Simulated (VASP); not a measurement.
# Find the fault: Ge, relaxation of the cell

Ge, P-1 (no. 2), 2 atoms in the cell. r2SCAN, relaxation of the cell; PAW potentials Ge_d (PBE set).

The run ends normally, but its results are wrong: volume 19.74 in place of 22.72 Å³/atom; cell lengths a, b, c off by up to 4.6 % of the largest value.

The input:

INCAR.step1:
```
PREC = Low
ENCUT = 250
EDIFF = 1E-7
ISMEAR = 0
SIGMA = 0.05
LREAL = F
LASPH = T
NELM = 100
ALGO = Normal
LWAVE = F
LCHARG = F
METAGGA = R2SCAN
LMIXTAU = T
IBRION = 2
NSW = 80
ISIF = 3
EDIFFG = -0.01
POTIM = 0.5
ISYM = 0
KPAR = 4
```

INCAR.step3, as INCAR.step1 but for:
```
- IBRION = 2
- NSW = 80
- ISIF = 3
- EDIFFG = -0.01
- POTIM = 0.5
+ NSW = 0
+ ISIF = 2
```

KPOINTS:
```
k-points
0
Gamma
  6 6 6
```

POSCAR.step1:
```
Ge
1.0
   -0.0119080000      2.9335120000      2.9147940000
    2.8927800000      0.0094480000      2.8934380000
    2.8880210000      2.9073960000      0.0142080000
Ge
2
Direct
    0.7443410000      0.7549490000      0.7551460000
    0.5056590000      0.4950510000      0.4948540000
```

POSCAR.step3:
```
Ge
1.0
    0.0018968914      2.7120788656      2.7075687075
    2.7013903772      0.0065875925      2.7029364870
    2.7008260516      2.7067800486      0.0071225033
Ge
2
Direct
    0.7503774780      0.7496465147      0.7495658867
    0.4996225220      0.5003534853      0.5004341133
```

Commands (each step's output is kept before the next begins):
```
cat potpaw_PBE.64/Ge_d/POTCAR > POTCAR
cp INCAR.step1 INCAR
cp POSCAR.step1 POSCAR
mpirun -np 4 vasp_std > vasp.out
cp CONTCAR POSCAR
mpirun -np 4 vasp_std > vasp.out
# POSCAR: the CONTCAR of the step before
cp INCAR.step3 INCAR
cp POSCAR.step3 POSCAR
mpirun -np 4 vasp_std > vasp.out
```

## Answer

Cause: cell relaxed at a low cutoff.

Changes that mend it:
```
(all steps)
- PREC = Low
- ENCUT = 250
+ PREC = Accurate
+ ENCUT = 400
```

The working inputs serve as the yardstick here. Their own meshes and cutoffs needn't be converged.

Timing: 3 timed runs behind this (inputs of 2 atoms) needed 3.4 min to 2.4 h of wall time each, on 4 MPI ranks of Intel Xeon 6975P-C (Granite Rapids). Among them: r2SCAN relaxation, 2.4 h. The hosts were shared with other jobs, which can slow a run.
